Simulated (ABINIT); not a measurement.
# BaO2 (I4/mmm) in ABINIT: single point with PBE

Aim: the single point of BaO2 with PBE.

Everything below comes from runs of ABINIT 10.8.3 (patched build). Logs are shortened: lines on timing, memory, paths and dates and some standing lists are left out, and cuts for length are marked. The log counts tension as positive stress, the text compression.

### 1 The crystal as given

It takes space group I4/mmm (No. 139, tetragonal). The conventional cell has a = 3.802 Å, b = 3.802 Å, c = 6.779 Å, α = 90.00°, β = 90.00°, γ = 90.00°. Ba (site symmetry 4/mmm) is surrounded by 10 O at 2.65 to 2.79 Å. O (site symmetry 4mm) has 1 O at 1.48 Å as nearest neighbours.

### 2 Single point, PBE

Contents of run.abi:

```
pp_dirpath "./"
pseudos "Ba.upf, O.upf"

acell 4.3259028849 4.3259028849 4.3259028849 Angstrom
rprim
    -0.4393996006     0.4393996006     0.7834896183
     0.4393996006    -0.4393996006     0.7834896183
     0.4393996006     0.4393996006    -0.7834896183
ntypat 2
znucl 56 8
natom 3
typat 1 2 2
xred
     0.0000000000     0.0000000000     0.0000000000
     0.6093000000     0.6093000000     0.0000000000
     0.3907000000     0.3907000000     0.0000000000

ecut 35.0

kptopt 1
ngkpt 8 8 8
nshiftk 1
shiftk 0.0 0.0 0.0

ixc 11

nband 15
occopt 3
tsmear 0.00183747

nstep 100
tolvrs 1.0e-10

iomode 3
prtwf 0
prtden 0
prteig 0
prtebands 0
```

Potentials or basis: PseudoDojo NC SR PBE v0.4.1 standard.

The run is started by

```bash
$ mpirun --bind-to none -np 4 abinit run.abi > log 2>&1
```

run.abo:

```text
.Version 10.8.3 of ABINIT
 Symmetries : space group I4/m m m (#139); Bravais tI (body-center tetrag.)
================================================================================
 Values of the parameters that define the memory need of the present run
     intxc =       0    ionmov =       0      iscf =       7    lmnmax =       6
     lnmax =       6     mgfft =      45  mpssoang =       3    mqgrid =    3001
     natom =       3  nloc_mem =       1    nspden =       1   nspinor =       1
    nsppol =       1      nsym =      16    n1xccc =    2501    ntypat =       2
    occopt =       3   xclevel =       2
       mpw =        3305          nfft =       91125          nkpt =          59
================================================================================
================================================================================

--------------------------------------------------------------------------------
------------- Echo of variables that govern the present computation ------------
--------------------------------------------------------------------------------
 -outvars: echo values of preprocessed input variables --------
            acell      8.1747716997E+00  8.1747716997E+00  8.1747716997E+00 Bohr
              amu      1.37327000E+02  1.59994000E+01
             ecut      3.50000000E+01 Hartree
                       outvar_i_n : Printing only first  50 k-points.
              ixc          11
                       outvar_i_n : Printing only first  50 k-points.
         kptrlatt        8    0    0      0    8    0      0    0    8
          kptrlen      5.74718627E+01
            natom           3
            nband          15
            ngfft          45      45      45
             nkpt          59
            nstep         100
             nsym          16
           ntypat           2
                       prtocc : prtvol=0, do not print more k-points.
           occopt           3
           prtden           0
        prtebands           0
           prteig           0
            prtwf           0
            rprim     -4.3939960060E-01  4.3939960060E-01  7.8348961830E-01
                       4.3939960060E-01 -4.3939960060E-01  7.8348961830E-01
                       4.3939960060E-01  4.3939960060E-01 -7.8348961830E-01
          spgroup         139
           tolvrs      1.00000000E-10
           tsmear      1.83747000E-03 Hartree
            typat      1  2  2
                       outvars : Printing only first  50 k-points.
           xangst      0.0000000000E+00  0.0000000000E+00  0.0000000000E+00
                      -5.0537692683E-17  5.0142809815E-17  4.1302009801E+00
                       5.0213646345E-17 -5.0466856153E-17  2.6483990201E+00
            xcart      0.0000000000E+00  0.0000000000E+00  0.0000000000E+00
                      -9.5502398206E-17  9.4756177734E-17  7.8049486974E+00
                       9.4890039375E-17 -9.5368536565E-17  5.0047488201E+00
             xred      0.0000000000E+00  0.0000000000E+00  0.0000000000E+00
                       6.0930000000E-01  6.0930000000E-01 -1.0387280818E-19
                       3.9070000000E-01  3.9070000000E-01 -6.6606115468E-20
            znucl       56.00000    8.00000

================================================================================

 chkinp: Checking input parameters for consistency.

================================================================================
== DATASET  1 ==================================================================

--- !DatasetInfo
iteration_state: {dtset: 1, }
dimensions: {natom: 3, nkpt: 59, mband: 15, nsppol: 1, nspinor: 1, nspden: 1, mpw: 3305, }
cutoff_energies: {ecut:  35.0, pawecutdg:  -1.0, }
electrons: {nelect:   2.20000000E+01, charge:   0.00000000E+00, occopt:   3.00000000E+00, tsmear:   1.83747000E-03, }
meta: {optdriver: 0, ionmov: 0, optcell: 0, iscf: 7, paral_kgb: 0, }
...

 Exchange-correlation functional for the present dataset will be:
  GGA: Perdew-Burke-Ernzerhof functional - ixc=11
  J.P.Perdew, K.Burke, M.Ernzerhof, PRL 77, 3865 (1996)

 Real(R)+Recip(G) space primitive vectors, cartesian coordinates (Bohr,Bohr^-1):
 R(1)= -3.5919914  3.5919914  6.4048488  G(1)=  0.0000000  0.1391986  0.0780659
 R(2)=  3.5919914 -3.5919914  6.4048488  G(2)=  0.1391986  0.0000000  0.0780659
 R(3)=  3.5919914  3.5919914 -6.4048488  G(3)=  0.1391986  0.1391986  0.0000000
 Unit cell volume ucvol=  3.3055174E+02 bohr^3
 Angles (23,13,12)=  1.27868841E+02  1.27868841E+02  7.68375972E+01 degrees

 getcut: wavevector=  0.0000  0.0000  0.0000  ngfft=  45  45  45
         ecut(hartree)=     35.000   => boxcut(ratio)=   2.02241

--- Pseudopotential description ------------------------------------------------
- pspini: atom type   1  psp file is ./Ba.upf
12 -101130 2 -1 1958                          pspcod,pspxc,lmax,lloc,mmax
     nproj     2     2     2

- pspini: atom type   2  psp file is ./O.upf
12 -101130 2 -1 936                           pspcod,pspxc,lmax,lloc,mmax
     nproj     2     2     1

   8.61133069E+02                                ecore*ucvol(ha*bohr**3)
--------------------------------------------------------------------------------

================================================================================

--- !BeginCycle
iteration_state: {dtset: 1, }
solver: {iscf: 7, nstep: 100, nline: 4, wfoptalg: 0, }
tolerances: {tolvrs: 1.00E-10, }
...

     iter   Etot(hartree)      deltaE(h)  residm     vres2
 ETOT  1  -61.069755847917    -6.107E+01 9.359E-02 5.455E+02
 ETOT  2  -61.121991387996    -5.224E-02 1.544E-02 4.128E+02
 ETOT  3  -61.204172476591    -8.218E-02 2.412E-02 1.660E+01
 ETOT  4  -61.206519914295    -2.347E-03 3.944E-03 5.682E-01
 ETOT  5  -61.206605132661    -8.522E-05 1.084E-03 4.398E-03
 ETOT  6  -61.206605825098    -6.924E-07 8.065E-04 3.070E-04
 ETOT  7  -61.206605853062    -2.796E-08 4.092E-04 1.807E-05
 ETOT  8  -61.206605854815    -1.753E-09 4.857E-04 1.069E-07
 ETOT  9  -61.206605854817    -1.897E-12 1.673E-04 3.052E-09
 ETOT 10  -61.206605854818    -5.045E-13 1.709E-04 1.961E-10
 ETOT 11  -61.206605854819    -1.535E-12 8.184E-05 3.136E-12

 At SCF step   11       vres2   =  3.14E-12 < tolvrs=  1.00E-10 =>converged.

 Cartesian components of stress tensor (hartree/bohr^3)
  sigma(1 1)= -7.10806514E-05  sigma(3 2)=  0.00000000E+00
  sigma(2 2)= -7.10806514E-05  sigma(3 1)=  0.00000000E+00
  sigma(3 3)= -1.24424389E-04  sigma(2 1)=  0.00000000E+00

--- !ResultsGS
iteration_state: {dtset: 1, }
comment   : Summary of ground state results
lattice_vectors:
- [ -3.5919914,   3.5919914,   6.4048488, ]
- [  3.5919914,  -3.5919914,   6.4048488, ]
- [  3.5919914,   3.5919914,  -6.4048488, ]
lattice_lengths: [   8.17477,    8.17477,    8.17477, ]
lattice_angles: [127.869, 127.869,  76.838, ] # degrees, (23, 13, 12)
lattice_volume:   3.3055174E+02
convergence: {deltae: -1.535E-12, res2:  3.136E-12, residm:  8.184E-05, diffor: null, }
etotal    :  -6.12066059E+01
entropy   :   0.00000000E+00
fermie    :   2.51487538E-01
cartesian_stress_tensor: # hartree/bohr^3
- [ -7.10806514E-05,   0.00000000E+00,   0.00000000E+00, ]
- [  0.00000000E+00,  -7.10806514E-05,   0.00000000E+00, ]
- [  0.00000000E+00,   0.00000000E+00,  -1.24424389E-04, ]
pressure_GPa:   2.6144E+00
xred      :
- [  0.0000E+00,   0.0000E+00,   0.0000E+00, Ba]
- [  6.0930E-01,   6.0930E-01,  -1.0387E-19,  O]
- [  3.9070E-01,   3.9070E-01,  -6.6606E-20,  O]
cartesian_forces: # hartree/bohr
- [ -0.00000000E+00,   7.22801448E-20,   7.22801448E-20, ]
- [  2.98054194E-19,  -6.33465300E-20,   1.84134510E-03, ]
- [ -2.98054194E-19,  -8.93361484E-21,  -1.84134510E-03, ]
force_length_stats: {min:   1.02219561E-19, max:   1.84134510E-03, mean:   1.22756340E-03, }
...

 Integrated electronic density in atomic spheres:
 ------------------------------------------------
 Atom  Sphere_radius  Integrated_density
    1        2.00000          5.27189116
    2        2.00000          6.26022844
    3        2.00000          6.26022844
================================================================================

 ----iterations are completed or convergence reached----

 Mean square residual over all n,k,spin=   53.336E-08; max=  81.839E-06
 reduced coordinates (array xred) for    3 atoms
       0.000000000000      0.000000000000      0.000000000000
       0.609300000000      0.609300000000     -0.000000000000
       0.390700000000      0.390700000000     -0.000000000000
 rms dE/dt=  9.6294E-03; max dE/dt=  1.1794E-02; dE/dt below (all hartree)
    1       0.000000000000      0.000000000000      0.000000000000
    2      -0.011793536910     -0.011793536910      0.011793536910
    3       0.011793536910      0.011793536910     -0.011793536910

 cartesian coordinates (angstrom) at end:
    1      0.00000000000000     0.00000000000000     0.00000000000000
    2     -0.00000000000000     0.00000000000000     4.13020098011354
    3      0.00000000000000    -0.00000000000000     2.64839902007280

 cartesian forces (hartree/bohr) at end:
    1     -0.00000000000000     0.00000000000000     0.00000000000000
    2      0.00000000000000    -0.00000000000000     0.00184134510498
    3     -0.00000000000000    -0.00000000000000    -0.00184134510498
 frms,max,avg= 8.6801841E-04 1.8413451E-03   0.000E+00  0.000E+00  0.000E+00 h/b

 cartesian forces (eV/Angstrom) at end:
    1     -0.00000000000000     0.00000000000000     0.00000000000000
    2      0.00000000000000    -0.00000000000000     0.09468577229945
    3     -0.00000000000000    -0.00000000000000    -0.09468577229945
 frms,max,avg= 4.4635301E-02 9.4685772E-02   0.000E+00  0.000E+00  0.000E+00 e/A
 length scales=  8.174771699735  8.174771699735  8.174771699735 bohr
              =  4.325902884900  4.325902884900  4.325902884900 angstroms
 Fermi (or HOMO) energy (hartree) =   0.25149   Average Vxc (hartree)=  -0.37503
 Eigenvalues (hartree) for nkpt=  59  k points:
 kpt#   1, nband= 15, wtk=  0.00195, kpt=  0.0000  0.0000  0.0000 (reduced coord)
  -0.75824   -0.55067   -0.31851   -0.19542   -0.19506   -0.19506   -0.02386    0.07985
   0.07985    0.16553    0.16553    0.33243    0.38204    0.39649    0.47776
      occupation numbers for kpt#   1
   2.00000    2.00000    2.00000    2.00000    2.00000    2.00000    2.00000    2.00000
   2.00000    2.00000    2.00000    0.00000    0.00000    0.00000    0.00000
 prteigrs : prtvol=0 or 1, do not print more k-points.

--- !EnergyTerms
iteration_state     : {dtset: 1, }
comment             : Components of total free energy in Hartree
kinetic             :  2.84513730388904E+01
hartree             :  1.24800902374487E+01
xc                  : -1.50594710758138E+01
Ewald energy        : -4.73571311457495E+01
psp_core            :  2.60513849172099E+00
local_psp           : -4.08655825296668E+01
non_local_psp       : -1.46102287164880E+00
internal            : -6.12066058548188E+01
'-kT*entropy'       : -3.63796283599729E-13
total_energy        : -6.12066058548192E+01
total_energy_eV     : -1.66551659272101E+03
band_energy         : -3.50673611105345E+00
...

 Cartesian components of stress tensor (hartree/bohr^3)
  sigma(1 1)= -7.10806514E-05  sigma(3 2)=  0.00000000E+00
  sigma(2 2)= -7.10806514E-05  sigma(3 1)=  0.00000000E+00
  sigma(3 3)= -1.24424389E-04  sigma(2 1)=  0.00000000E+00

-Cartesian components of stress tensor (GPa)         [Pressure=  2.6144E+00 GPa]
- sigma(1 1)= -2.09126496E+00  sigma(3 2)=  0.00000000E+00
- sigma(2 2)= -2.09126496E+00  sigma(3 1)=  0.00000000E+00
- sigma(3 3)= -3.66069190E+00  sigma(2 1)=  0.00000000E+00

== END DATASET(S) ==============================================================
================================================================================

 -outvars: echo values of variables after computation  --------
            acell      8.1747716997E+00  8.1747716997E+00  8.1747716997E+00 Bohr
           etotal     -6.1206605855E+01
            fcart     -0.0000000000E+00  7.2280144832E-20  7.2280144832E-20
                       2.9805419417E-19 -6.3346529989E-20  1.8413451050E-03
                      -2.9805419417E-19 -8.9336148436E-21 -1.8413451050E-03
            rprim     -4.3939960060E-01  4.3939960060E-01  7.8348961830E-01
                       4.3939960060E-01 -4.3939960060E-01  7.8348961830E-01
                       4.3939960060E-01  4.3939960060E-01 -7.8348961830E-01
           strten     -7.1080651385E-05 -7.1080651385E-05 -1.2442438856E-04
                       0.0000000000E+00  0.0000000000E+00  0.0000000000E+00
           xangst      0.0000000000E+00  0.0000000000E+00  0.0000000000E+00
                      -5.0537692683E-17  5.0142809815E-17  4.1302009801E+00
                       5.0213646345E-17 -5.0466856153E-17  2.6483990201E+00
             xred      0.0000000000E+00  0.0000000000E+00  0.0000000000E+00
                       6.0930000000E-01  6.0930000000E-01 -1.0387280818E-19
                       3.9070000000E-01  3.9070000000E-01 -6.6606115468E-20
 Calculation completed.
```

It took 30 s on 4 MPI ranks of Arm Neoverse V2, shared host; peak memory 0.36 GiB.

What came out:

| Property | Result |
| --- | --- |
| Free energy | -1665.5166 eV |
| Largest force | 0.095 eV/Å |
| Band gap on the k mesh | 2.21 eV, direct |
| Valence electrons inside the program's atomic spheres | Ba 5.27; O 6.26 |

Forces on the atoms (eV/Å):
```
Ba   0.000  0.000  0.000
O    0.000  0.000  0.095
O    0.000  0.000 -0.095
```

Levels at points of the mesh, in eV from the valence-band top:
```
           k point  band 7  band 8  band 9  band 10  band 11  band 12  band 13  band 14  band 15
(0.00, 0.00, 0.00)   -6.32   -3.50   -3.50    -1.17    -1.17     3.37     4.72     5.12     7.33
(0.50, 0.00, 0.00)   -4.94   -4.72   -4.59    -0.46    -0.35     3.12     5.02     6.05     7.23
(0.50, 0.50, 0.00)   -5.73   -3.20   -3.13    -2.27    -0.24     4.83     6.39     6.62     7.99
(0.50, 0.50, 0.50)   -5.35   -3.49   -3.49     0.00     0.00     2.21     4.35     6.01     8.05
```

Caveat: the cutoff is too short for stress, so the log's stress isn't used; this set's barium file shifts pressures by 1 GPa against other sets; this release of the barium file is off; spin-orbit coupling is left out, which moves the levels of the heavy elements. A k mesh can miss the band edges.

### 3 For comparison

An earlier run on the cell as given: functional PBE; potentials or basis JTH PAW PBE v2.0; cutoff 626 eV; k mesh 10 × 10 × 10; occupations fermi-dirac, width 0.05 eV; no spin polarisation.

* Pressure: 4.3 GPa
* Largest force: 0.065 eV/Å
* Band gap on the k mesh: 2.17 eV, direct
